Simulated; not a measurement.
¹⁷O NMR of the central transition in SiO2

Cell: a computed structure from the Materials Project (it need not be an observed phase), atoms as given.

```cif
data_SiO2
_symmetry_space_group_name_H-M 'P2_1'
_symmetry_Int_Tables_number 4
_cell_length_a 4.9308
_cell_length_b 8.1797
_cell_length_c 5.0051
_cell_angle_alpha 90.000
_cell_angle_beta 118.368
_cell_angle_gamma 90.000
loop_
_atom_site_label
_atom_site_type_symbol
_atom_site_symmetry_multiplicity
_atom_site_Wyckoff_symbol
_atom_site_fract_x
_atom_site_fract_y
_atom_site_fract_z
Si1 Si 2 a 0.5815 0.9378 0.3495
Si2 Si 2 a 0.7458 0.5637 0.3062
O5 O 2 a 0.4512 0.9463 0.5902
O6 O 2 a 0.6508 0.7507 0.3094
O7 O 2 a 0.1091 0.5454 0.5341
O8 O 2 a 0.6775 0.5113 0.9694
```

One atom of each set is listed.

All values are calculated (DFT, r2SCAN, plane waves and PAW, scalar-relativistic, 500 eV cutoff, Γ-centred 5×3×5 k-points, Fermi–Dirac smearing 0.02 eV), not measured.

¹⁷O has I = 5/2 and Q = -25.58 mb (Pyykkö 2018); at 14.1 T its Larmor frequency is ν₀ = 81.4 MHz. Only the quadrupole interaction is simulated: positions count from each site's isotropic chemical shift, and J coupling is left out, as are shift anisotropy and dipolar coupling, which fast spinning averages.

**Question.** Give C_Q, η, the quadrupolar product P_Q = |C_Q|(1 + η²/3)^½, the second-order isotropic shift and the breadth of the pattern (fast magic-angle spinning) for each O site.

**Answer.** 

```tsv
site	first shell	C_Q (MHz)	η	P_Q (MHz)	δ_QIS (ppm)	breadth (kHz)
O5	2 Si at 1.61–1.62 Å, angle 141°	-5.52	0.22	5.56	-28.0	5.17
O6	2 Si at 1.60 Å, angle 174°	-6.19	0.03	6.19	-34.7	6.12
O7	2 Si at 1.61 Å, angle 148°	-5.73	0.15	5.75	-30.0	5.45
O8	2 Si at 1.61 Å, angle 144°	-5.60	0.20	5.64	-28.8	5.30
```

δ_QIS = −(ν_Q²/30ν₀²)[I(I+1) − 3/4](1 + η²/3) × 10⁶ ppm with ν_Q = 3|C_Q|/[2I(2I−1)]; it falls as 1/B₀² in ppm, and the breadth as 1/B₀ in kHz.

At O5, O7 and O8 V_zz runs parallel to the line that joins its two neighbours (within 1°) in each case. At O6 V_zz points along the line of its two bonds (within 1°).

The run behind this (12 atoms in its input) needed 63 s (wall time) on one thread of Arm Neoverse V1. The command was `dft run input.yaml --threads 1 --pin off --max-ram 2560MiB --backend cpu --events-out ev --progress --plain --runs-dir out`. The host was shared, and the program was a development build.
